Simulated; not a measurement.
# Relaxation of W2N3

Method: DFT PBEsol, scalar-relativistic, plane waves, PAW. (420 eV cutoff, 8×8×8 k-mesh, Gaussian smearing of 0.10 eV, no spin polarisation)

What was changed: relaxed at 8 GPa.

Spin–orbit coupling is left out, which can shift energies with elements as heavy as these.

Other phases may be more stable at this pressure.

Command:

```bash
dft run input.yaml --threads 2 --pin off --max-ram 5120MiB --backend cpu --events-out ev --progress --plain --runs-dir out
```

Input:

```yaml
crystal:
  lattice:
    - [2.4676122703, -4.2455356673, 0.0011143157]
    - [2.4676122703, 4.2455356673, 0.0011143157]
    - [-1.6594834144, 0.0, 4.9960200117]
  atoms:
    - { symbol: W, position: [0.0057995634, 0.6691983192, 0.0083724088] }
    - { symbol: W, position: [0.3232303534, 0.3232303534, 0.9839037414] }
    - { symbol: W, position: [0.6691983192, 0.0057995634, 0.0083724088] }
    - { symbol: W, position: [0.5083105691, 0.5083105691, 0.5232356254] }
    - { symbol: "N", position: [0.9089561818, 0.9089561818, 0.7484577503] }
    - { symbol: "N", position: [0.2508940012, 0.5881646342, 0.7461960981] }
    - { symbol: "N", position: [0.5881646342, 0.2508940012, 0.7461960981] }
    - { symbol: "N", position: [0.4199071517, 0.7372377804, 0.2516916533] }
    - { symbol: "N", position: [0.0956384457, 0.0956384457, 0.2538825425] }
    - { symbol: "N", position: [0.7372377804, 0.4199071517, 0.2516916533] }
basis:
  ecutwfc: 420
kpoints:
  mp_grid: { grid: [8, 8, 8] }
hamiltonian:
  xc: pbesol
scf:
  occupations: { method: gaussian, width: 0.1 }
output:
  forces: true
  stress: true
  eigenvalues: true
relax:
  adjacent_minimum: "off"
  f_tol: 0.008
  max_steps: 50
  cell: { stress_tol: 0.08, p_target: 8.0 }
```

F is the free energy. Steps run on the plane waves of an earlier cell, but the last one, and at times one on the way, on a freshly chosen basis, so a repeated geometry can differ a little in energy. The relaxation lowers the enthalpy F + PV at the target pressure, so F itself can rise.

Steps:

```tsv
step	F − F(1) (eV)	largest force component (eV/Å)	V (Å³/atom)	P (GPa)
1	0.0000	0.192	10.470	9.49
2	-0.0055	0.106	10.467	8.17
3	-0.0120	0.019	10.480	7.80
4	-0.0086	0.016	10.472	8.04
5	-0.0092	0.003	10.473	8.00
6	-0.0093	0.003	10.473	8.00
```

Relaxed structure:

```yaml
crystal:
  lattice:
    - [2.46936, -4.24801, 0.00142]
    - [2.46936, 4.24801, 0.00142]
    - [-1.66003, 0.00000, 4.99121]
  atoms:
    - { symbol: W, position: [0.00569, 0.66925, 0.00842] }
    - { symbol: W, position: [0.32339, 0.32339, 0.98376] }
    - { symbol: W, position: [0.66925, 0.00569, 0.00842] }
    - { symbol: W, position: [0.50823, 0.50823, 0.52345] }
    - { symbol: N, position: [0.91004, 0.91004, 0.74684] }
    - { symbol: N, position: [0.24863, 0.58781, 0.74468] }
    - { symbol: N, position: [0.58781, 0.24863, 0.74468] }
    - { symbol: N, position: [0.42042, 0.73895, 0.25318] }
    - { symbol: N, position: [0.09494, 0.09494, 0.25539] }
    - { symbol: N, position: [0.73895, 0.42042, 0.25318] }
```

Symmetry: Cm, No. 8, monoclinic system. The conventional cell has a = 4.939 Å, b = 8.496 Å, c = 5.260 Å, α = 90.00°, β = 108.36°, γ = 90.00°. W (site symmetry 1) is surrounded by 6 N at 2.07 to 2.10 Å. Around W (site symmetry m) lie 6 N at 2.03 to 2.08 Å. Around W (site symmetry m) lie 6 N at 1.96 to 2.08 Å. Around N (site symmetry m) lie 4 W at 1.96 to 2.09 Å. Around N (site symmetry 1) lie 4 W at 1.99 to 2.10 Å. Around N (site symmetry 1) lie 4 W at 2.07 to 2.08 Å. N (site symmetry m) has 4 W at 2.08 Å as nearest neighbours.

The run converged. It took 79 s on 2 threads of AMD EPYC 9R45 96-Core Processor (Zen 5), on a shared host, peak memory 0.89 GiB.